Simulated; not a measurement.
# La on a Ga site in GaN

Computed with a plane-wave PAW code (scalar-relativistic, PAW set soft_2): PBEsol, no spin polarisation, 420 eV cutoff, k-mesh 2×2×2 shifted by half a step.

The relaxed host crystal (Kohn–Sham gap 1.88 eV):

```
Ga N
1.0
     3.18280    0.00000    0.00000
    -1.59140    2.75639    0.00000
     0.00000    0.00000    5.18520
Ga N
2 2
Cartesian
  1.5914 0.9188 2.5883
  0.0000 1.8376 5.1809
  1.5914 0.9188 4.5413
  0.0000 1.8376 1.9487
```

Supercell of 36 atoms, rows of the matrix [[2,1,-1],[-1,-2,-1],[-1,1,-1]] times the cell vectors; La on a Ga site at (0.667, 0.333, 0.499) in fractions of the cell above. Atoms are relaxed at the host's cell.

Distances from the La atom (Å), by shell of the perfect crystal:

```csv
shell,perfect crystal,"relaxed, charge 0"
4 N,1.95,2.27 (2.26 to 2.29)
12 Ga,3.18,3.24 (3.22 to 3.27)
1 N,3.23,3.20
```

| charge | gap of the cell on the mesh (eV) | carriers |
| --- | --- | --- |
| 0 | 2.90 | none in the bands |

On this mesh the host's own supercell has a gap of 3.24 eV.

Formation energy of the neutral defect: 0.82 eV, taking atoms from and to the elements' standard states (no corrections for gases), so it belongs to those chemical potentials alone.

Relaxed cell at charge 0:

```
GaN La_Ga charge 0
1.0
     4.7742    2.7564   -5.1852
     0.0000   -5.5128   -5.1852
    -4.7742    2.7564   -5.1852
La Ga N
1 17 18
Direct
  0.0555 0.3889 0.0555
  0.0545 0.0530 0.3943
  0.3943 0.3878 0.7196
  0.7196 0.3878 0.3943
  0.3943 0.0530 0.0545
  0.0545 0.7276 0.7196
  0.3885 0.7218 0.3885
  0.7240 0.0574 0.7240
  0.7196 0.7276 0.0545
  0.7706 0.1039 0.1092
  0.7782 0.7790 0.4456
  0.1092 0.1039 0.7706
  0.4456 0.1115 0.4456
  0.1118 0.7899 0.1118
  0.7706 0.4425 0.7706
  0.1118 0.4452 0.4566
  0.4456 0.7790 0.7782
  0.4566 0.4452 0.1118
  0.9082 0.2416 0.9082
  0.9285 0.9348 0.2653
  0.2653 0.2618 0.6014
  0.6014 0.2618 0.2653
  0.2653 0.9348 0.9285
  0.9285 0.5986 0.6014
  0.2611 0.5945 0.2611
  0.5971 0.9304 0.5971
  0.6014 0.5986 0.9285
  0.9774 0.3107 0.3626
  0.9847 0.9814 0.6480
  0.3626 0.3107 0.9774
  0.6480 0.3180 0.6480
  0.3186 0.9865 0.3186
  0.9774 0.6960 0.9774
  0.3186 0.6519 0.6532
  0.6480 0.9814 0.9847
  0.6532 0.6519 0.3186
```

Caveats: semilocal functionals make gaps too small, which shifts levels too; small supercell, so energies and levels can be off by tenths of an eV; the atoms kept the symmetry of the start, so a distorted state could lie lower.

Replacing Ga by La pushes the four nearest N atoms out from 1.95 to 2.27 Å, while the 12 Ga neighbours move only from 3.18 to 3.24 Å. The misfit of the much larger La ion is thus taken up mainly by the adjacent N atoms, probably through bent and compressed Ga–N bonds around them. Both metals are trivalent, which fits the absence of carriers in the neutral cell.

The positive formation energy, despite the strong affinity of La for nitrogen, suggests that strain and a site too small for La outweigh the gain from La–N bonding. Since LaN is more strongly bound than GaN, equilibrium with LaN would make incorporation costlier than the quoted 0.82 eV.

The gap on the mesh falls from 3.24 to 2.90 eV, which may reflect local strain or mixing of empty La d states into the conduction band. Without the orbital character of the edge states, this narrowing doesn't establish a localised La level in the gap.

Run times: 4 of the runs behind this (inputs of 4 to 36 atoms) took 1.6 to 36 s of wall time each, on 8 threads of Arm Neoverse V2. Among them: PBEsol cell relaxation (4 atoms), 2.7 s; PBEsol single point (36 atoms), 5.1 s; PBEsol relaxation (36 atoms), 36 s. Launch command: `dft run input.yaml --threads 8 --pin off --max-ram 16384MiB --backend cpu --events-out ev --progress --plain --runs-dir out`. This isn't a like-for-like benchmark. The machines were shared, and the program was a development build.
